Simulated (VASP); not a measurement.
# CuCl (P6_3mc) in VASP: further runs, part 2 of 2

VASP 6.6.1. Earlier steps stand in the parts before.

## 3. Core levels, PBE

File INCAR:

```
PREC = Accurate ; ENCUT = 520
EDIFF = 1E-7 ; ISMEAR = 0
SIGMA = 0.02 ; LREAL = F
LASPH = T ; NELM = 80
ALGO = Fast ; ISIF = 2
LWAVE = F ; LCHARG = F
GGA = PE ; ICORELEVEL = 1
```

File KPOINTS:

```
regular mesh
0
Gamma
  8 8 4
```

File POSCAR:

```
CuCl
1.0
    3.9100000000      0.0000000000      0.0000000000
   -1.9550000000      3.3861593288      0.0000000000
    0.0000000000      0.0000000000      6.4200000000
Cu Cl
2 2
Direct
    0.6666666667      0.3333333333      0.5000000000
    0.3333333333      0.6666666667      0.0000000000
    0.6666666667      0.3333333333      0.8850000000
    0.3333333333      0.6666666667      0.3850000000
```

Potentials or basis: VASP PAW PBE potentials, release 64 (Cu, Cl).

Launch:

```
> cat potpaw_PBE.64/Cu/POTCAR potpaw_PBE.64/Cl/POTCAR > POTCAR
> mpirun -np 1 vasp_std > vasp.out
```

OUTCAR:

```text
PREC = Accurate
   ENCUT = 520
   EDIFF = 1E-7
   ISMEAR = 0
   LREAL = F
   LASPH = T
   NELM = 80
   ISIF = 2
   GGA = PE

 ion  position               nearest neighbor table
   1  0.667  0.333  0.500-   4 2.38   4 2.38   4 2.38   3 2.47
   2  0.333  0.667  0.000-   3 2.38   3 2.38   3 2.38   4 2.47
   3  0.667  0.333  0.885-   2 2.38   2 2.38   2 2.38   1 2.47
   4  0.333  0.667  0.385-   1 2.38   1 2.38   1 2.38   2 2.47

  LATTYP: Found a hexagonal cell.
 ALAT       =     3.9100000000
 C/A-ratio  =     1.6419437340

  Lattice vectors:

 A1 = (   3.9100000000,   0.0000000000,   0.0000000000)
 A2 = (  -1.9550000000,   3.3861593288,   0.0000000000)
 A3 = (   0.0000000000,   0.0000000000,   6.4200000000)

Analysis of symmetry for initial positions (statically):
=====================================================================
 Subroutine PRICEL returns:
 Original cell was already a primitive cell.

 Routine SETGRP: Setting up the symmetry group for a
 hexagonal supercell.

 Subroutine GETGRP returns: Found 12 space group operations
 (whereof  6 operations were pure point group operations)
 out of a pool of 24 trial point group operations.

The static configuration has the point symmetry C_3v.
 The point group associated with its full space group is C_6v.

Analysis of symmetry for dynamics (positions and initial velocities):
=====================================================================
 Subroutine PRICEL returns:
 Original cell was already a primitive cell.

 Routine SETGRP: Setting up the symmetry group for a
 hexagonal supercell.

 Subroutine GETGRP returns: Found 12 space group operations
 (whereof  6 operations were pure point group operations)
 out of a pool of 24 trial point group operations.

The dynamic configuration has the point symmetry C_3v.
 The point group associated with its full space group is C_6v.
[... 132 lines left out ...]
   LEPSILON=     F    determine dielectric tensor
   LRPA    =     F    only Hartree local field effects (RPA)
 non-spin polarized calculation
 RMM-DIIS sequential band-by-band and
 Gauss-broadening in eV      SIGMA  =   0.02
  energy-cutoff  :      520.00
  volume of cell :       85.00
 maximum number of plane-waves:      2316
 NGX is ok and might be reduce to    30
   NGX = 15   NGY = 15   NGZ = 23

 number of electron      35.9999983 magnetization

 Free energy of the ion-electron system (eV)
  ---------------------------------------------------
  ext. energy  EPLUGINS =         0.00000000
  ---------------------------------------------------
  free energy    TOTEN  =       -12.63568111 eV

  energy without entropy =      -12.63568111  energy(sigma->0) =      -12.63568111

 the core state eigenenergies are
   1-  1s  -8843.1608  2s  -1055.3237  2p   -909.7876  3s   -107.6489  3p    -65.0798

   2-  1s  -8843.1608  2s  -1055.3237  2p   -909.7876  3s   -107.6489  3p    -65.0798

   3-  1s  -2742.8026  2s   -244.3138  2p   -183.2397
   4-  1s  -2742.8026  2s   -244.3138  2p   -183.2397

 E-fermi :   3.4112     XC(G=0):  -9.0620

 val. band max:        3.2805268912   @ k =   0.0000   0.0000   0.0000
 cond. band min:       3.7246517834   @ k =   0.0000   0.0000   0.0000
 fundamental gap:      0.4441248923
 Fermi energy:         3.4112026323

 k-point     1 :       0.0000    0.0000    0.0000
  band No.  band energies     occupation
      1     -13.4653      2.00000
      2     -13.1024      2.00000
      3      -2.9113      2.00000
      4      -1.5113      2.00000
      5      -1.5113      2.00000
      6      -1.4559      2.00000
[... 267 lines left out ...]
 k-point    12 :       0.1250    0.0000    0.2500
  band No.  band energies     occupation
      1     -13.3710      2.00000
      2     -13.1304      2.00000
      3      -2.6683      2.00000
      4      -1.8418      2.00000
      5      -1.6615      2.00000
      6      -1.5241      2.00000
      7      -1.4572      2.00000
      8      -1.4052      2.00000

------------------------ aborting loop because EDIFF is reached ----------------------------------------

  FORCE on cell =-STRESS in cart. coord.  units (eV):
  Direction    XX          YY          ZZ          XY          YZ          ZX
  --------------------------------------------------------------------------------------
  -------------------------------------------------------------------------------------
  Total       -1.2122168     -1.2122168     -1.4539347      0.0000000      0.0000000      0.0000000
  in kB      -22.8492381    -22.8492381    -27.4054098      0.0000000      0.0000000      0.0000000
  external PRESSURE =     -24.3679620 kB  Pullay stress =       0.0000000 kB

 VOLUME and BASIS-vectors are now :
 -----------------------------------------------------------------------------
  energy-cutoff  :      520.00
  volume of cell :       85.00
      direct lattice vectors                 reciprocal lattice vectors
     3.910000000  0.000000000  0.000000000     0.255754476  0.147659915  0.000000000
    -1.955000000  3.386159329  0.000000000     0.000000000  0.295319831  0.000000000
     0.000000000  0.000000000  6.420000000     0.000000000  0.000000000  0.155763240

 POSITION                                       TOTAL-FORCE (eV/Angst)
 -----------------------------------------------------------------------------------
      1.95500      1.12872      3.21000        -0.000000      0.000000      0.046696
     -0.00000      2.25744      0.00000         0.000000     -0.000000      0.046696
      1.95500      1.12872      5.68170        -0.000000     -0.000000     -0.046696
     -0.00000      2.25744      2.47170        -0.000000     -0.000000     -0.046696
 -----------------------------------------------------------------------------------
    total drift:                               -0.000000     -0.000000      0.000402

  FREE ENERGIE OF THE ION-ELECTRON SYSTEM (eV)
  ---------------------------------------------------
  free  energy   TOTEN  =       -12.6356811121 eV

  energy  without entropy=      -12.6356811121  energy(sigma->0) =      -12.63568111
```

OSZICAR:

```text
N       E                     dE             d eps       ncg     rms          rms(c)
DAV:   1     0.318334835139E+03    0.31833E+03   -0.16586E+04  1320   0.200E+03
DAV:   2     0.331358132785E+02   -0.28520E+03   -0.27708E+03  1320   0.385E+02
DAV:   3    -0.110000978223E+02   -0.44136E+02   -0.43512E+02  1944   0.168E+02
DAV:   4    -0.129615604324E+02   -0.19615E+01   -0.19531E+01  1876   0.355E+01
DAV:   5    -0.130188320762E+02   -0.57272E-01   -0.57251E-01  1826   0.592E+00    0.686E+00
RMM:   6    -0.126849326955E+02    0.33390E+00   -0.35420E+00  1565   0.257E+01    0.390E+00
RMM:   7    -0.126146416155E+02    0.70291E-01   -0.91651E-01  1518   0.153E+01    0.236E+00
RMM:   8    -0.126339871733E+02   -0.19346E-01   -0.26446E-01  1657   0.238E+00    0.567E-01
RMM:   9    -0.126340453163E+02   -0.58143E-04   -0.53960E-02  1628   0.322E+00    0.253E-01
RMM:  10    -0.126342560113E+02   -0.21070E-03   -0.25338E-02  1595   0.209E+00    0.123E-01
RMM:  11    -0.126356291357E+02   -0.13731E-02   -0.17186E-02  1911   0.827E-01    0.501E-02
RMM:  12    -0.126356818487E+02   -0.52713E-04   -0.10589E-03  1997   0.214E-01    0.330E-02
RMM:  13    -0.126356873846E+02   -0.55358E-05   -0.18296E-04  2054   0.881E-02    0.222E-02
RMM:  14    -0.126356792224E+02    0.81622E-05   -0.98174E-05  1603   0.141E-01    0.474E-03
RMM:  15    -0.126356809667E+02   -0.17443E-05   -0.21061E-05  1848   0.352E-02    0.480E-03
RMM:  16    -0.126356811765E+02   -0.20989E-06   -0.25013E-06  1611   0.100E-02    0.442E-03
RMM:  17    -0.126356811121E+02    0.64419E-07   -0.35462E-07  1146   0.771E-03
   1 F= -.12635681E+02 E0= -.12635681E+02  d E =-.254103E-22
```

Wall time 32 s (1 thread of Intel Xeon 6975P-C (Granite Rapids), shared host); peak memory 0.21 GiB.

What came out:

- Free energy: -12.6357 eV
- Pressure: -2.4 GPa
- Largest force: 0.047 eV/Å
- Band gap on the k mesh: 0.44 eV, direct

Forces in eV/Å, atoms in the order of the input:
```
Cu   0.000  0.000  0.047
Cu   0.000  0.000  0.047
Cl   0.000  0.000 -0.047
Cl   0.000  0.000 -0.047
```

Core levels (eV, on the scale of the bands):
| atom | levels |
| --- | --- |
| 1 Cu | 1s -8843.2, 2s -1055.3, 2p -909.8, 3s -107.6, 3p -65.1 |
| 2 Cu | 1s -8843.2, 2s -1055.3, 2p -909.8, 3s -107.6, 3p -65.1 |
| 3 Cl | 1s -2742.8, 2s -244.3, 2p -183.2 |
| 4 Cl | 1s -2742.8, 2s -244.3, 2p -183.2 |

## 4. The reference run

An earlier run on the cell as given: functional PBEsol; potentials or basis VASP PAW PBE potentials, release 64 (Cu, Cl); cutoff 520 eV; k mesh 8 × 8 × 4; occupations fermi-dirac, width 0.05 eV; no spin polarisation.

- Pressure: -5.8 GPa
- Largest force: 0.028 eV/Å
- Band gap on the k mesh: 0.33 eV, direct

## 5. The runs side by side

| task | level | smearing | ladder | gap on the mesh (eV) | pressure (GPa) | largest force (eV/Å) |
| --- | --- | --- | --- | --- | --- | --- |
| electric field gradients | PBE | gaussian 0.02 eV | - | 0.44 | -2.4 | 0.05 |
| core levels | PBE | gaussian 0.02 eV | - | 0.44 | -2.4 | 0.05 |
| single point | PBEsol | fermi-dirac 0.05 eV | free | 0.33 | -5.8 | 0.03 |

Alike in all rows: potentials or basis VASP PAW PBE potentials, release 64 (Cu, Cl); no spin polarisation; cell as given; k mesh 8 × 8 × 4; cutoff (eV) 520.

On the cell as given the gap runs from 0.33 eV (PBEsol) to 0.44 eV (PBE). The pressure there spans -5.8 GPa (PBEsol) to -2.4 GPa (PBE); a positive pressure means that this level wants a larger cell, a negative one a smaller.

Caveats: the PAW data sets were made with another functional, which shifts forces and pressure a little (some runs).

Total energies depend on the potentials used, so only differences within one code and one set of settings carry meaning.
